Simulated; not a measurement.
Cell and atoms are relaxed with the symmetry kept. Start:

```cif
data_structure
_symmetry_space_group_name_H-M 'P 1'
_symmetry_Int_Tables_number 1
_cell_length_a 6.2073
_cell_length_b 6.2073
_cell_length_c 5.8638
_cell_angle_alpha 98.768
_cell_angle_beta 98.768
_cell_angle_gamma 129.046
_cell_volume 164.08
loop_
_atom_site_label
_atom_site_type_symbol
_atom_site_fract_x
_atom_site_fract_y
_atom_site_fract_z
_atom_site_occupancy
Mo1 Mo 0.94091 0.05909 0.25000 1
Mo2 Mo 0.05909 0.94091 0.75000 1
P1 P 0.18402 0.37295 0.68235 1
P2 P 0.62705 0.81598 0.81765 1
P3 P 0.81598 0.62705 0.31765 1
P4 P 0.37295 0.18402 0.18235 1
P5 P 0.05528 0.49901 0.18929 1
P6 P 0.50099 0.94472 0.31071 1
P7 P 0.94472 0.50099 0.81071 1
P8 P 0.49901 0.05528 0.68929 1
```

Theory: DFT PBE, scalar-relativistic, plane waves, PAW.

Cutoff 420 eV; k points 8×8×8 on the computed 10-atom cell (Γ-centred); Gaussian smearing, width 0.10 eV; no spin polarisation.

What does it relax to?

The volume rises by 0.01 Å³/atom to 16.42 Å³/atom, and the energy changes by under 0.1 meV/atom. Final structure:
```cif
data_structure
_symmetry_space_group_name_H-M 'C2/c'
_symmetry_Int_Tables_number 15
_cell_length_a 5.3418
_cell_length_b 11.2131
_cell_length_c 5.8601
_cell_angle_alpha 90.000
_cell_angle_beta 110.689
_cell_angle_gamma 90.000
_cell_volume 328.37
loop_
_atom_site_label
_atom_site_type_symbol
_atom_site_symmetry_multiplicity
_atom_site_Wyckoff_symbol
_atom_site_fract_x
_atom_site_fract_y
_atom_site_fract_z
_atom_site_occupancy
Mo1 Mo 4 e 0.50000 0.55893 0.25000 1
P1 P 8 f 0.77864 0.59442 0.68273 1
P2 P 8 f 0.77730 0.72195 0.18941 1
```

Timing: a run of the PBE cell relaxation behind this (10 atoms in its input) took 2.2 min of wall time on 2 threads of Arm Neoverse V2. Command: `dft run input.yaml --threads 2 --pin off --max-ram 5120MiB --backend cpu --events-out ev --progress --plain --runs-dir out`. The host was shared with other jobs. The program was a development build.
